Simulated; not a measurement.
# AlAs (F-43m): settings compared

One crystal, AlAs, is run at these levels: PBE, RPBE, PBEsol+D4; tasks: single point, relaxation of cell and atoms.

Everything below comes from runs of the program. Logs are shortened: lines on timing, memory, paths and dates and some standing lists are left out, and cuts for length are marked.

### 1 Starting point

It takes space group F-43m (No. 216, cubic). Conventional cell: a = 5.661 Å, b = 5.661 Å, c = 5.661 Å, α = 90.00°, β = 90.00°, γ = 90.00°. Around As (site symmetry -43m) lie 4 Al at 2.45 Å. Al (site symmetry -43m) has 4 As at 2.45 Å as nearest neighbours.

### 2 Single point, PBE

input.yaml

```yaml
crystal:
  lattice:
    - [0.0, 2.8304, 2.8304]
    - [2.8304, 0.0, 2.8304]
    - [2.8304, 2.8304, 0.0]
  atoms:
    - { symbol: As, position: [0.75, 0.75, 0.75] }
    - { symbol: Al, position: [0.0, 0.0, 0.0] }
kpoints:
  mp_grid: { grid: [6, 6, 6] }
scf:
  occupations: { method: fermi_dirac, width: 0.03 }
hamiltonian:
  xc: pbe
  pseudopotentials: { kind: all_electron, lapw: { basis_error: 0.002 } }
output:
  forces: true
  stress: true
  eigenvalues: true
```

Potentials or basis: all-electron LAPW, scalar-relativistic.

Launch:

```sh
$ dft run input.yaml --threads 1 --pin off --max-ram 3072MiB --backend cpu --events-out ev --progress --plain --runs-dir out
```

Output:

```text
Warning: RAYON_NUM_THREADS=1 ignored (pool sized by the plan → 1); use --threads N
LAPW: plane waves up to 7.848 Å⁻¹, error target 2.0e-3 eV per atom; small_component_spin mean_spin; Al in spheres of 1.138 Å, 11 of its electrons in bands, Dirac shells []; As in spheres of 1.313 Å, 23 of its electrons in bands, Dirac shells [] (how accurate: hamiltonian.pseudopotentials.lapw.basis_error, Limitations)
Engine: dft, x86_64-unknown-linux-gnu
Pseudopotentials: kind: all_electron
Pseudopotential: As, LAPW, valence charge 23, lapw/all_electron/scalar/gaussian/As, Koelling and Harmon's equation, gaussian nucleus
Pseudopotential: Al, LAPW, valence charge 11, lapw/all_electron/scalar/gaussian/Al, Koelling and Harmon's equation, gaussian nucleus
Functional definition: PBE
  parameter kappa = 0.804
  parameter beta = 0.06672455060314922
  exchange = pbe_x(kappa = kappa, mu = beta*pi^2/3)
  correlation = pbe_c(beta = beta)
Crystal: 2 atoms, lattice volume = 45.350 Å³
Basis set: ecut = 234.63838494431246 eV, 339 PW (Γ), exchange–correlation at level 2
Bands: 21, of which v1, the nominal top of the filled ones, is band 17 counted from 1 (16 counted from 0)
Symmetry: 24 space group operations
Space group: F-43m (ITA 216), of the structure as read, at distance tolerance 3.6e-5 Å
k-points: 16 of 216 (time reversal used)
Non-local potential: As, projectors of the file, none
Non-local potential: Al, projectors of the file, none
Initial density: superposition of atomic densities (chi_scale 0.1, normalization cell, long waves kept (reshape's long-wave potential 0.00 eV rms))
Initial wavefunctions: plane waves of lowest kinetic energy (no species holds an atomic orbital)
Functional: x = pbe(κ = 0.804, μ = 0.2195149727645171), c = pbe(β = 0.06672455060314922)
iter 1 solved again at ethr=2.60e-3 eV; its pass at ethr=1.00e-1 eV (dr2=8.83e-1 eV) is discarded
SCF iter   1: F=—  HF=-68132.616838 eV  |F-HF|=—  |Δ(HF+E_count)|=         —  Δρ=3.61e-2  dr2=8.84e-1  ethr=2.60e-3  ⟨swp⟩=2.0  Hψ=2207  notcnv=0
preconditioner: auto → none  [insulator: Δε(μ)=1.929 eV  Ē_g=10.162 eV  σ=0.030 eV  W_gap=1.00  n_scr=14 (ndim 8)  ℏωp=15.6 eV  f_vac=0.008  D(μ)=0.00/eV (n_scr^D=0)  ε∞_Penn≈3.4]
iter 2 solved again at ethr=2.23e-4 eV; its pass at ethr=2.60e-3 eV (dr2=7.58e-2 eV) is discarded
SCF iter   2: F=—  HF=-68132.409844 eV  |F-HF|=—  |Δ(HF+E_count)|=   2.07e-1  Δρ=1.32e-2  dr2=7.59e-2  ethr=2.23e-4  ⟨swp⟩=2.0  Hψ=1734  notcnv=0
SCF iter   3: F=—  HF=-68132.403486 eV  |F-HF|=—  |Δ(HF+E_count)|=   6.36e-3  Δρ=4.40e-3  dr2=9.98e-3  ethr=2.23e-4  ⟨swp⟩=2.0  Hψ=1009  notcnv=0
SCF iter   4: F=—  HF=-68132.402654 eV  |F-HF|=—  |Δ(HF+E_count)|=         —  Δρ=6.96e-4  dr2=1.27e-4  ethr=2.94e-5  ⟨swp⟩=2.0  Hψ=967  notcnv=0
the basis was enlarged: its passes take 133.8 KiB over the memory plan, 1 of 1 planned eigensolver slots
SCF iter   5: F=—  HF=-68132.402549 eV  |F-HF|=—  |Δ(HF+E_count)|=   1.04e-4  Δρ=1.89e-4  dr2=1.20e-5  ethr=3.75e-7  ⟨swp⟩=3.0  Hψ=982  notcnv=0
SCF iter   6: F=—  HF=-68132.402568 eV  |F-HF|=—  |Δ(HF+E_count)|=   1.84e-5  Δρ=2.95e-5  dr2=2.31e-7  ethr=3.53e-8  ⟨swp⟩=3.0  Hψ=1006  notcnv=0
SCF iter   7: F=-68132.402569 eV  HF=-68132.402568 eV  |F-HF|=2.52e-8  |Δ(HF+E_count)|=   6.20e-7  Δρ=5.39e-6  dr2=1.09e-8  ethr=6.78e-10  ⟨swp⟩=3.0  Hψ=1009  notcnv=0
SCF 1 converged in 7 iterations: F = -68132.402569 eV  dr2 = 1.09e-8
SCF converged after 7 iterations
Free energy (F): -68132.402569 eV
Harris-Foulkes:  -68132.402568 eV  (|F-HF|=2.52e-8)
Internal energy: -68132.402569 eV  (E = F + TS)
E sigma→0 (E₀):  -68132.402569 eV
Fermi energy:    8.084027 eV
--- Per-component energies (eV) ---
  E_band       = -1854.244145
  E_kinetic    = 69520.676985
  E_xc         = -2789.742486
  E_electrostatic = -134863.337068  (all electrons and nuclei)
  E_smearing   = -0.000000  (= −TS)
  E_closure    = 0.000000  (closes the sum)
  E_atoms      = -68123.041837  (free atoms, spherical and without spin; not in F)
  Σ components = -68132.402569   (vs F -68132.402569, Δ=0.00e0)
  Basis errors (estimates in eV, not in F): energy 9.0e-4 per atom: plane waves 8.1e-4 (4.9e-4 summed), levels above the bands 1.4e-91, relativity 2.6e-8, radial functions 9.0e-5, core shells 7.5e-11; eigenvalues (radial functions only) 2.4e-6; not estimated: angular momenta, meshes, grids; target (lapw.basis_error) 2.0e-3; muffin-tin radii Al 1.138 Å, As 1.313 Å
--- Forces (eV/Å), atoms counted from 1 ---
  atom   1  As     0.00000000     0.00000000    -0.00000000
  atom   2  Al    -0.00000000     0.00000000     0.00000000
  max |Σ_I F_I| component: 2.54e-17 eV/Å
--- Stress (GPa, compression-positive) ---
        2.590646       0.000000      -0.000000
        0.000000       2.590646       0.000000
       -0.000000       0.000000       2.590646
  P = ⅓ Tr σ = 2.5906 GPa (25.906 kbar)
--- Band table (eV; the first three rows and the last of 16) ---
  k-point 0: bands = ["-176.5842", "-119.9562", "-119.9562", "-119.9562", "-95.5134", "-56.9764", "-56.9764", "-56.9764", "-27.0106", "-27.0106", "-27.0106", "-27.0001", "-27.0001", "-4.5033", "7.3641", "7.3641", "7.3641", "9.4162", "11.6594", "11.6594", "11.6594"]
  k-point 1: bands = ["-176.5842", "-119.9562", "-119.9562", "-119.9562", "-95.5134", "-56.9765", "-56.9764", "-56.9764", "-27.0105", "-27.0104", "-27.0104", "-27.0001", "-27.0001", "-4.2353", "5.2697", "7.1016", "7.1016", "10.1901", "12.0958", "12.0958", "12.5624"]
  k-point 2: bands = ["-176.5842", "-119.9562", "-119.9562", "-119.9562", "-95.5134", "-56.9765", "-56.9764", "-56.9764", "-27.0104", "-27.0099", "-27.0099", "-27.0000", "-27.0000", "-3.5574", "2.8767", "6.7018", "6.7018", "9.7350", "12.2343", "12.2343", "14.8673"]
  k-point 15: bands = ["-176.5842", "-119.9562", "-119.9562", "-119.9562", "-95.5134", "-56.9766", "-56.9765", "-56.9765", "-27.0108", "-27.0094", "-27.0087", "-27.0005", "-26.9995", "-2.5130", "2.1766", "4.4333", "4.6800", "10.5394", "11.4852", "14.4953", "15.2041"]
```

Wall time 11 s (1 thread of Intel Xeon at 2.50GHz (Skylake/Cascade Lake), shared host); peak memory 0.26 GiB.

Results:

```
Free energy            : -68132.4026 eV
Pressure               : 2.6 GPa
Band gap on the k mesh : 1.44 eV, indirect (least direct gap 2.05 eV)
```

Levels at points of the mesh, in eV from the valence-band top:
```tsv
k point	band 13	band 14	band 15	band 16	band 17	band 18	band 19	band 20	band 21
(0.00, 0.00, 0.00)	-34.36	-11.87	0.00	0.00	0.00	2.05	4.30	4.30	4.30
(0.00, 0.00, -0.50)	-34.36	-10.45	-5.56	-0.82	-0.82	2.14	4.69	4.69	7.76
(0.00, -0.50, -0.50)	-34.36	-9.90	-5.42	-2.17	-2.17	1.44	2.30	10.33	10.33
```

A k mesh can miss the band edges.

### 3 Single point, PBE

input.yaml

```yaml
crystal:
  lattice:
    - [0.0, 2.8304, 2.8304]
    - [2.8304, 0.0, 2.8304]
    - [2.8304, 2.8304, 0.0]
  atoms:
    - { symbol: As, position: [0.75, 0.75, 0.75] }
    - { symbol: Al, position: [0.0, 0.0, 0.0] }
kpoints:
  mp_grid: { grid: [8, 8, 8] }
scf:
  occupations: { method: gaussian, width: 0.021 }
hamiltonian:
  xc: pbe
  pseudopotentials: { kind: all_electron, lapw: { basis_error: 0.001 } }
output:
  forces: true
  stress: true
  eigenvalues: true
```

Potentials or basis: all-electron LAPW, scalar-relativistic.

Launch:

```sh
$ dft run input.yaml --threads 1 --pin off --max-ram 3072MiB --backend cpu --events-out ev --progress --plain --runs-dir out
```

Wall time 20 s (1 thread of Intel Xeon at 2.50GHz (Skylake/Cascade Lake), shared host); peak memory 0.29 GiB.

It converged, with:

| Item | Value |
| --- | --- |
| Free energy | -68132.4138 eV |
| Pressure | 2.6 GPa |
| Band gap on the k mesh | 1.44 eV, indirect (least direct gap 2.05 eV) |

Levels at points of the mesh, in eV from the valence-band top:
| k point | band 15 | band 16 | band 17 | band 18 | band 19 | band 20 |
| --- | --- | --- | --- | --- | --- | --- |
| (0.00, 0.00, 0.00) | 0.00 | 0.00 | 0.00 | 2.05 | 4.30 | 4.30 |
| (0.00, 0.00, -0.50) | -5.56 | -0.82 | -0.82 | 2.15 | 4.69 | 4.69 |
| (0.00, -0.50, -0.50) | -5.42 | -2.17 | -2.17 | 1.44 | 2.30 | 10.34 |

### 4 Single point, PBE

input.yaml, as its differences from that of step 3:

```diff
@@ -11,3 +11,3 @@
 scf:
-  occupations: { method: gaussian, width: 0.021 }
+  occupations: { method: gaussian, width: 0.018 }
 hamiltonian:
```

Launch:

```sh
$ dft run input.yaml --threads 1 --pin off --max-ram 3072MiB --backend cpu --events-out ev --progress --plain --runs-dir out
```

Run time: 19 s. Hardware: 1 thread of Intel Xeon at 2.50GHz (Skylake/Cascade Lake), shared host; peak memory 0.29 GiB.

It converged, with:

```yaml
Free_energy: -68132.4138 eV
Pressure: 2.6 GPa
Band_gap_on_the_k_mesh: 1.44 eV, indirect (least direct gap 2.05 eV)
```

Levels at points of the mesh, in eV from the valence-band top:
```csv
k point,band 13,band 14,band 15,band 16,band 17,band 18,band 19,band 20,band 21
"(0.00, 0.00, 0.00)",-34.37,-11.87,0.00,0.00,0.00,2.05,4.30,4.30,4.30
"(0.00, 0.00, -0.50)",-34.37,-10.45,-5.56,-0.82,-0.82,2.15,4.69,4.69,7.76
"(0.00, -0.50, -0.50)",-34.37,-9.90,-5.42,-2.17,-2.17,1.44,2.30,10.34,10.34
```

A k mesh can miss the band edges.

### 5 Single point, RPBE

input.yaml, as its differences from that of step 4:

```diff
@@ -11,5 +11,5 @@
 scf:
-  occupations: { method: gaussian, width: 0.018 }
+  occupations: { method: gaussian, width: 0.05 }
 hamiltonian:
-  xc: pbe
+  xc: rpbe
   pseudopotentials: { kind: all_electron, lapw: { basis_error: 0.001 } }
```

Potentials or basis: all-electron LAPW, scalar-relativistic.

Launch:

```sh
$ dft run input.yaml --threads 1 --pin off --max-ram 3072MiB --backend cpu --events-out ev --progress --plain --runs-dir out
```

Output:

```text
Warning: RAYON_NUM_THREADS=1 ignored (pool sized by the plan → 1); use --threads N
LAPW: plane waves up to 8.214 Å⁻¹, error target 1.0e-3 eV per atom; small_component_spin mean_spin; Al in spheres of 1.140 Å, 11 of its electrons in bands, Dirac shells []; As in spheres of 1.311 Å, 23 of its electrons in bands, Dirac shells [] (how accurate: hamiltonian.pseudopotentials.lapw.basis_error, Limitations)
[... 4 set-up lines as earlier in the session ...]
Functional definition: RPBE
[... 2 set-up lines as earlier in the session ...]
  exchange = rpbe_x(kappa = kappa, mu = beta*pi^2/3)
[... 1 set-up line as earlier in the session ...]
Crystal: 2 atoms, lattice volume = 45.350 Å³
Basis set: ecut = 257.049116129716 eV, 411 PW (Γ), exchange–correlation at level 2
Bands: 21, of which v1, the nominal top of the filled ones, is band 17 counted from 1 (16 counted from 0)
[... 2 set-up lines as earlier in the session ...]
k-points: 29 of 512 (time reversal used)
[... 1 set-up line as earlier in the session ...]
[... 15 lines left out ...]
SCF 1 converged in 7 iterations: F = -68141.218342 eV  dr2 = 2.69e-8
SCF converged after 7 iterations
Free energy (F): -68141.218342 eV
Harris-Foulkes:  -68141.218342 eV  (|F-HF|=9.99e-8)
Internal energy: -68141.218342 eV  (E = F + TS)
E sigma→0 (E₀):  -68141.218342 eV
Fermi energy:    8.209132 eV
--- Per-component energies (eV) ---
  E_band       = -1851.960785
  E_kinetic    = 69531.252368
  E_xc         = -2798.968382
  E_electrostatic = -134873.502329  (all electrons and nuclei)
  E_smearing   = -0.000000  (= −TS)
  E_closure    = 0.000000  (closes the sum)
  E_atoms      = -68132.452373  (free atoms, spherical and without spin; not in F)
  Σ components = -68141.218342   (vs F -68141.218342, Δ=0.00e0)
  Basis errors (estimates in eV, not in F): energy 4.6e-4 per atom: plane waves 4.1e-4 (2.5e-4 summed), levels above the bands 0.0e0, relativity 4.0e-8, radial functions 4.8e-5, core shells 4.7e-11; eigenvalues (radial functions only) 1.6e-6; not estimated: angular momenta, meshes, grids; target (lapw.basis_error) 1.0e-3; muffin-tin radii Al 1.140 Å, As 1.311 Å
--- Forces (eV/Å), atoms counted from 1 ---
  atom   1  As     0.00000000     0.00000000     0.00000000
  atom   2  Al    -0.00000000     0.00000000     0.00000000
  max |Σ_I F_I| component: 4.05e-17 eV/Å
--- Stress (GPa, compression-positive) ---
        4.174034       0.000000      -0.000000
        0.000000       4.174034       0.000000
       -0.000000       0.000000       4.174034
  P = ⅓ Tr σ = 4.1740 GPa (41.740 kbar)
--- Band table (eV; the first three rows and the last of 29) ---
  k-point 0: bands = ["-176.6437", "-119.9219", "-119.9219", "-119.9219", "-95.6243", "-56.8966", "-56.8966", "-56.8966", "-26.9014", "-26.9014", "-26.9014", "-26.8911", "-26.8911", "-4.3841", "7.4494", "7.4494", "7.4494", "9.6387", "11.7761", "11.7761", "11.7761"]
  k-point 1: bands = ["-176.6437", "-119.9219", "-119.9219", "-119.9219", "-95.6243", "-56.8967", "-56.8967", "-56.8967", "-26.9014", "-26.9013", "-26.9013", "-26.8911", "-26.8911", "-4.2313", "6.0503", "7.2892", "7.2892", "10.3507", "12.0582", "12.0582", "12.2106"]
  k-point 2: bands = ["-176.6437", "-119.9219", "-119.9219", "-119.9219", "-95.6243", "-56.8967", "-56.8967", "-56.8967", "-26.9013", "-26.9010", "-26.9010", "-26.8910", "-26.8910", "-3.8076", "4.0989", "6.9724", "6.9724", "10.1630", "12.4006", "12.4006", "13.9975"]
  k-point 28: bands = ["-176.6437", "-119.9219", "-119.9219", "-119.9219", "-95.6242", "-56.8968", "-56.8968", "-56.8967", "-26.9012", "-26.9007", "-26.8996", "-26.8913", "-26.8905", "-2.3858", "2.3962", "4.2987", "4.6503", "11.8429", "13.1536", "13.2231", "13.5897"]
```

Run time: 18 s. Hardware: 1 thread of Intel Xeon at 2.50GHz (Skylake/Cascade Lake), shared host; peak memory 0.28 GiB.

What came out:

| Property | Result |
| --- | --- |
| Free energy | -68141.2183 eV |
| Pressure | 4.2 GPa |
| Band gap on the k mesh | 1.52 eV, indirect (least direct gap 2.19 eV) |

Levels at points of the mesh, in eV from the valence-band top:
| k point | band 13 | band 14 | band 15 | band 16 | band 17 | band 18 | band 19 | band 20 | band 21 |
| --- | --- | --- | --- | --- | --- | --- | --- | --- | --- |
| (0.00, 0.00, 0.00) | -34.34 | -11.83 | 0.00 | 0.00 | 0.00 | 2.19 | 4.33 | 4.33 | 4.33 |
| (0.00, 0.00, -0.50) | -34.34 | -10.42 | -5.53 | -0.82 | -0.82 | 2.24 | 4.72 | 4.72 | 7.89 |
| (0.00, -0.50, -0.50) | -34.34 | -9.87 | -5.39 | -2.16 | -2.16 | 1.52 | 2.38 | 10.41 | 10.41 |

(Part 1 of 2 ends here.)
